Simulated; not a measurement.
**GaN: N vacancy**

All numbers below come from an electronic-structure code, DFT PBE, scalar-relativistic, plane waves, PAW. (420 eV cutoff, 2×2×2 k-mesh, shifted by half a step, Gaussian smearing of 0.01 eV, collinear spin in charge 0, +2 alone)

Host crystal, relaxed:

```yaml
crystal:
  lattice:
    - [3.21837, 0.00000, 0.00000]
    - [-1.60919, 2.78719, 0.00000]
    - [0.00000, 0.00000, 5.24317]
  atoms:
    - { symbol: Ga, position: [0.66667, 0.33333, 0.49913] }
    - { symbol: Ga, position: [0.33333, 0.66667, 0.99913] }
    - { symbol: N, position: [0.66667, 0.33333, 0.87587] }
    - { symbol: N, position: [0.33333, 0.66667, 0.37587] }
```

Supercell of 36 atoms, rows in host cell vectors: 1 2 -1; 1 -1 -1; -2 -1 -1. Atoms relax at the host's cell from a start displaced at random by 0.05 Å near the defect, so other minima may exist. The cell is small, so energies carry finite-size errors of tenths of an eV. The host's Kohn–Sham gap is 1.71 eV. Atoms are taken from and returned to the elements' standard states. Charged cells are corrected for image charges with the computed static dielectric tensor (mean 10.9) and aligned with the host's potential at far atoms (alignment terms reach 1.24 eV; the program doubts the alignment in some charges, where it is up to 1.24 eV). No band-filling term is added, and the Fermi level counts from the host's valence band top.

Defect: N vacancy at (0.667, 0.333, 0.876) of the host cell.

(1) What is the formation energy of the neutral defect?

(2) Does the neutral defect carry a moment, and how do its surroundings relax?

(3) Charges +3, +2, +1, 0, -1 were computed. Which is stable where in the gap?

## Answers

(1) 3.53 eV.

(2) It changes the cell's moment by 1.00 μB. The nearest neighbours before are 3 Ga at 1.97 Å, 1 Ga at 1.98 Å; after relaxation the atoms near the site are 3 Ga at 1.91 Å, 1 Ga at 1.93 Å; the largest move is 0.06 Å.

(3) Among the charges computed the stable one is +1 at the valence band top and stays so across the gap. In charge 0, -1 the extra carrier would gain by moving to a band edge of the host, so it isn't bound in the gap. Levels between neighbouring charges: (+3/+2) -0.10 eV, (+2/+1) -0.19 eV, (+1/0) 2.09 eV, (0/-1) 2.45 eV.

Run times: 8 of the runs behind this (inputs of 2 to 36 atoms) took 4 s to 2.1 min of wall time each (median 50 s), on 1 to 4 threads of Intel Xeon 6975P-C (Granite Rapids) or Intel Xeon Platinum 8488C (Sapphire Rapids), where recorded. For example: PBE single point (36 atoms), 6.8 s on 4 threads; PBE relaxation (5 runs, 35 atoms), 49 s to 2.1 min each on 4 threads. Launch command of the longest: `dft run input.yaml --threads 4 --pin off --max-ram 10240MiB --backend cpu --events-out ev --progress --plain --runs-dir out`. This isn't a like-for-like benchmark. Some machines were shared, so the times are rough. The program was a development build.
